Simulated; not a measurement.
# ScAl: convergence and cost

An exercise on one series of results from a longer session: the logs are not shown, and one member is left open.

Computed with an electronic-structure code (DFT PBEsol, scalar-relativistic, plane waves, PAW for the base; runs at other levels say so in their headings and inputs, unless a step's input says otherwise).

1 further run of the same task is left out (set aside as unsound or not needed).

## The structure to begin with

Symmetry: Pm-3m, No. 221, cubic system. Conventional cell: a = 3.370 Å, b = 3.370 Å, c = 3.370 Å, α = 90.00°, β = 90.00°, γ = 90.00°. Around Sc (site symmetry m-3m) lie 8 Al at 2.92 Å. Al (site symmetry m-3m) has 8 Sc at 2.92 Å in its first shell of neighbours.

Structure file:

```cif
data_structure
_symmetry_space_group_name_H-M 'Pm-3m'
_symmetry_Int_Tables_number 221
_cell_length_a 3.3703
_cell_length_b 3.3703
_cell_length_c 3.3703
_cell_angle_alpha 90.000
_cell_angle_beta 90.000
_cell_angle_gamma 90.000
_cell_volume 38.28
loop_
_atom_site_label
_atom_site_type_symbol
_atom_site_symmetry_multiplicity
_atom_site_Wyckoff_symbol
_atom_site_fract_x
_atom_site_fract_y
_atom_site_fract_z
_atom_site_occupancy
Sc1 Sc 1 b 0.50000 0.50000 0.50000 1
Al1 Al 1 a 0.00000 0.00000 0.00000 1
```

Source of the structure: the Materials Project (structure only). It is taken as it stands there.

## The base run, which the others are set against

input.yaml

```yaml
crystal:
  lattice:
    - [3.37034897, 0.0, 0.0]
    - [0.0, 3.37034897, 0.0]
    - [0.0, 0.0, 3.37034897]
  atoms:
    - { symbol: Sc, position: [0.5, 0.5, 0.5] }
    - { symbol: Al, position: [0.0, 0.0, 0.0] }
basis:
  ecutwfc: 420
kpoints:
  mp_grid: { grid: [12, 12, 12] }
hamiltonian:
  xc: pbesol
scf:
  occupations: { method: gaussian, width: 0.1 }
output:
  forces: true
  stress: true
  eigenvalues: true
  populations: true
  write_density: true
  write_potential: true
  elf: true
  volumetric_format: npy
```

It was run beforehand and gave: -1318.4227 eV/atom at zero smearing, pressure -1.80 GPa, largest force 0.000 eV/Å, no gap on the mesh, in 7 SCF cycles and 1.8 s.

Set-up of the first run:

input.yaml

```yaml
crystal:
  lattice:
    - [3.37034897, 0.0, 0.0]
    - [0.0, 3.37034897, 0.0]
    - [0.0, 0.0, 3.37034897]
  atoms:
    - { symbol: Sc, position: [0.5, 0.5, 0.5] }
    - { symbol: Al, position: [0.0, 0.0, 0.0] }
basis:
  ecutwfc: 420
kpoints:
  mp_grid: { grid: [12, 12, 12] }
hamiltonian:
  xc: lda
scf:
  occupations: { method: gaussian, width: 0.1 }
output:
  forces: true
  stress: true
  eigenvalues: true
```

On the command line:

```console
dft run input.yaml --threads 1 --pin off --max-ram 2560MiB --backend cpu --events-out ev --progress --plain --runs-dir out
```

Steps of the session up to this table: Functional: LDA; Functional: PBE; Functional set to r2SCAN; Functional set to HSE06.

One table of the session follows, with a row left open; its other results are not shown here.

It belongs to the step «What the functional changes». 

```
functional  pressure (GPa)
    PBEsol            -1.8
       LDA               ?
       PBE             0.6
    r2SCAN            -0.1
     HSE06            -0.1
```

**Question.** Estimate the row for LDA.

As computed: pressure (GPa): -4.4. In the column «pressure (GPa)» it is the lowest.

Limits of these values: Warnings in the runs' records: filled band counts differ across k points, stress scf threshold loose, stress exchange threshold loose.

Wall-clock times with 2 atoms in the input, where recorded: LDA single point, 1.1 s; PBE single point, 1.4 s; r2SCAN single point, 3.3 s; PBEsol single point, 5.2 s; HSE06 single point, 23 s. They ran on one thread of Intel Xeon 6975P-C (Granite Rapids) or Intel Xeon Platinum 8259CL (Skylake/Cascade Lake). This isn't a like-for-like benchmark. The hosts were shared, and the program was a development build.
